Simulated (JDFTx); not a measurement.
ZrS: equation of state with PBE

The system is ZrS.

```xyz
2
Lattice="0.0000 2.6250 2.6250 2.6250 0.0000 2.6250 2.6250 2.6250 0.0000" Properties=species:S:1:pos:R:3 pbc="T T T"
Zr    0.0000    0.0000    0.0000
S     2.6250    2.6250    2.6250
```

```
Program                                 : JDFTx 1.7.0 (patched build)
Task                                    : equation of state
Functional                              : PBE
Potentials or basis                     : PseudoDojo-SR-PBE-0.5-standard
Cutoff                                  : 898 eV
Density cutoff                          : 3592 eV
k mesh                                  : 9 × 9 × 9
Occupations                             : fermi-dirac, width 0.05 eV
Spin                                    : no spin polarisation
Bands                                   : 15
Density cutoff over wavefunction cutoff : 4
Max SCF steps                           : 100
SCF threshold on the energy             : 1e-08 Ha
Solver of the electrons                 : scf
```

| Property | Result |
| --- | --- |
| Equilibrium volume | 17.88 Å³/atom |
| Bulk modulus | 133 GPa |
| Pressure derivative of the bulk modulus | 4.5 |

Energy against volume, from the lowest point:
```tsv
volume (Å³/atom)	energy (meV/atom)
17.003	18.92
17.364	5.89
17.726	0.00
18.088	0.51
18.450	6.74
18.811	18.08
19.173	33.99
```
